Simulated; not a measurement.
Several inputs for TlF

Cell: an entry of the Crystallography Open Database (COD), ions relaxed with PBE at fixed cell.

Space group Pbcm (No. 57); a = 6.0956, b = 5.4886, c = 5.1830 Å.

```csv
site,Wyckoff,site symmetry,x,y,z
Tl,4d,..m,0.2579,0.0112,0.2500
F,4d,..m,0.8525,0.0599,0.2500
```

One atom of each set is listed.

Reference run. Computed with an electronic-structure code: DFT, PBE, plane waves and PAW, scalar-relativistic, 420 eV cutoff, Γ-centred 3×4×4 k-points, Fermi–Dirac smearing 0.02 eV.

It gives V_zz (10²¹ V/m²) Tl -10.96 (η 0.16), F 1.36 (η 0.46). Each of these runs changes the input as listed (caps on SCF iterations aside):

A. kpoints.mp_grid.grid: [3, 4, 4] → [2, 3, 3]
B. hamiltonian.pseudopotentials: {kind: paw} → {kind: paw_fr}; magnetization: not typed → {noncollinear: true, spin_orbit: true}; scf.mixing.algorithm: not typed → msr1; scf.mixing.beta: not typed → 0.2

Task: Which of these changes matter for the gradients?

Result: 

| run | Tl V_zz (η) | F V_zz (η) | largest change of a gradient tensor, all atoms | note |
| --- | --- | --- | --- | --- |
| A | -10.99 (0.16) | 1.34 (0.47) | 0.10 | converged; mesh coarser than the reference's |
| B | -11.33 (0.16) | 1.46 (0.47) | 0.37 | converged |

Run B moves them most, on Tl (V_zz from -10.96 to -11.33); against its own size the tensor moves most on F among sites above 0.3 (by 0.10, V_zz from 1.36 to 1.46).

Run B changes hamiltonian.pseudopotentials, magnetization together, so the table can't tell their shares apart.

On the reference run: Spin–orbit coupling is left out, which by the program's warning shifts gradients at and beside heavy atoms such as Tl by some per cent, and by up to a factor of two.

Time and hardware: 3 timed runs behind this (inputs of 8 atoms) needed 7.5 to 99 s of wall time each, on one thread of Arm Neoverse V1. Launch command: `dft run input.yaml --threads 1 --pin off --max-ram 3072MiB --backend cpu --events-out ev --progress --plain --runs-dir out`. The hosts were shared, and the program was a development build.
